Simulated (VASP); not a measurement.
**ZnPt under changes of volume**

One of the cells (14.683 Å³/atom); the others are scaled copies at fixed shape and fractional positions:

```
Pt Zn
1.0
     2.88297    0.00000    0.00000
     0.00000    2.88297    0.00000
     0.00000    0.00000    3.53325
Pt Zn
1 1
Direct
  0.00000 0.00000 0.00000
  0.50000 0.50000 0.50000
```

- Program: VASP 6.6.1
- Functional: r2SCAN
- Potentials or basis: VASP PAW PBE potentials, release 64 (Pt, Zn)
- Cutoff: 520 eV
- k mesh: 9 × 9 × 8
- Occupations: fermi-dirac, width 0.05 eV
- Spin: no spin polarisation

```csv
volume (Å³/atom),energy over the lowest point (meV/atom),pressure (GPa)
13.532,22.08,11.2
13.820,6.75,6.1
14.107,0.00,1.6
14.683,8.38,-5.8
14.971,?,?
15.259,40.59,-11.7
```

What does the run at 14.971 Å³/atom give?

Energy over the lowest point 21.87 meV/atom; pressure -9.0 GPa.

Worked out: A Birch-Murnaghan fit of order 3 (a polynomial in V^(-2/3)) to the other rows has its minimum at 14.22 Å³/atom with B0 = V·E''(V) = 199 GPa and B' = 5.1 at fixed shape and positions, which overstates the stiffness. It gives 21.86 meV/atom at 14.971 Å³/atom, against the run's 21.87, and -dE/dV = -9.0 GPa, against -9.0.

Energies are extrapolated to zero smearing.

Caveats: the PAW data sets were made with another functional, which shifts forces and pressure a little.

Run times: 6 timed runs behind this (r2SCAN equation of state; inputs of 2 atoms) took 1.9 to 2.4 min of wall time each (median 2.1 min), on one MPI rank of AMD EPYC 7R13 (Zen 3). Launch command: `mpirun -np 1 vasp_std > vasp.out`. The hosts were shared, so the times are rough.
